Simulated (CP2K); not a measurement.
## CdI2 under changes of volume

One of the cells (35.663 Å³/atom); the others are scaled copies at fixed shape and fractional positions:

```
I Cd
1.0
     4.24400    0.00000    0.00000
    -2.12200    3.67541    0.00000
     0.00000    0.00000    6.85900
I Cd
2 1
Direct
  0.66667 0.33333 0.75080
  0.33333 0.66667 0.24920
  0.00000 0.00000 0.00000
```

```yaml
Program: CP2K 2026.2
Functional: PBEsol
Potentials_or_basis: POTENTIAL_UZH I GTH-PBE-q7, Cd GTH-PBE-q12; TZVP-MOLOPT-PBE-GTH basis
Density_cutoff: 6123 eV
k_mesh: 7 × 7 × 4
Occupations: fermi-dirac, width 0.05 eV
Spin: no spin polarisation
```

| volume (Å³/atom) | energy over the lowest point (meV/atom) | pressure (GPa) | gap on the mesh (eV) | largest force (eV/Å) |
| --- | --- | --- | --- | --- |
| 33.523 | 20.82 | 2.9 | 2.37 | 0.445 |
| 34.237 | 9.92 | 2.0 | 2.36 | 0.299 |
| 34.950 | 3.14 | 1.1 | 2.34 | 0.166 |
| 35.663 | 0.00 | 0.3 | 2.33 | 0.044 |
| 36.377 | 0.11 | -0.4 | 2.29 | 0.068 |
| 37.090 | ? | ? | ? | ? |
| 37.803 | 8.64 | -1.5 | 2.17 | 0.265 |

Task: What does the run at 37.090 Å³/atom give?

Result: Energy over the lowest point 3.10 meV/atom; pressure -1.0 GPa; gap on the mesh 2.23 eV; largest force 0.171 eV/Å.

Worked out: A Birch-Murnaghan fit of order 3 (a polynomial in V^(-2/3)) to the other rows has its minimum at 35.99 Å³/atom with B0 = V·E''(V) = 35 GPa and B' = 4.9 at fixed shape and positions, which overstates the stiffness. It gives 3.09 meV/atom at 37.090 Å³/atom, against the run's 3.10, and -dE/dV = -1.0 GPa, against -1.0. A parabola through the other rows of the gap, of slope -2.9 eV per unit of ln V there, gives 2.23 eV, against the run's 2.23.

Energies are extrapolated to zero smearing.

Caveats: the potentials were made for another functional, which shifts forces and pressure; spin-orbit coupling is left out, which moves the levels of the heavy elements; an odd mesh through Γ misses points on the zone boundary, where band edges often lie; this functional lacks dispersion, which binds the layers, so the pressure and a relaxed spacing across them are unreliable; the basis of atomic orbitals isn't converged, which shifts pressures, moduli and gaps.

Time and hardware: 7 timed runs behind this (PBEsol single point; inputs of 3 atoms) needed 16 to 23 s of wall time each (median 17 s), on one thread of Arm Neoverse V2. Launch command: `OMP_NUM_THREADS=1 cp2k.psmp -i cdi2_eos.inp -o cdi2_eos.out`. The hosts were shared with other jobs, which can slow a run.
